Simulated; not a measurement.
## Notes on CuS

```
Cu S
1.0
     3.76431    0.00000    0.00000
    -1.88216    3.25999    0.00000
     0.00000    0.00000   16.24597
Cu S
6 6
Direct
  0.33330 0.66670 0.10700
  0.66660 0.33330 0.60700
  0.33330 0.66670 0.39300
  0.66670 0.33340 0.89300
  0.33330 0.66670 0.75000
  0.66660 0.33330 0.25000
  0.00000 0.00000 0.06250
  0.00000 0.00000 0.56250
  0.00000 0.00000 0.43750
  0.00000 0.00000 0.93750
  0.33330 0.66670 0.25000
  0.66660 0.33330 0.75000
```

Method: PBE, with U_eff = 5.26 eV on Cu d (all-electron-ortho-atomic projectors), no spin polarisation; PAW, plane waves to 420 eV, 10×10×2 Γ-centred mesh, fermi-dirac occupations (width 0.1 eV), atoms fixed.

Q: How is the charge shared?

A: Bader charges in e: Cu +0.42 to +0.45, S -0.70 to -0.31. In the mean Cu gives up most and S takes most.

Q: Metal or insulator?

A: It is a metal, with about 3.3 states/eV a cell as the mean within 0.25 eV of the Fermi level, mostly S p (70 %) and Cu d (24 %).

Q: What does the stress say?

A: The pressure is 5.5 GPa (compression positive), so with the atoms held at these fractions the cell would first expand.

Q: Where is the largest force?

A: The largest is on S7 (and as large on other atoms): 0.42 eV/Å, components (0.00, 0.00, 0.42). It makes 180° with the line to a nearest neighbour, S10 at 2.03 Å, pointing away from it.

Origin: a database entry at a rescaled volume. Caveats: many states at the Fermi level without spin polarisation, so a magnetic state may lie lower.

Run time: the run behind this (12 atoms in its input) took 3 min of wall time on one thread (processor not recorded). The program was a development build.
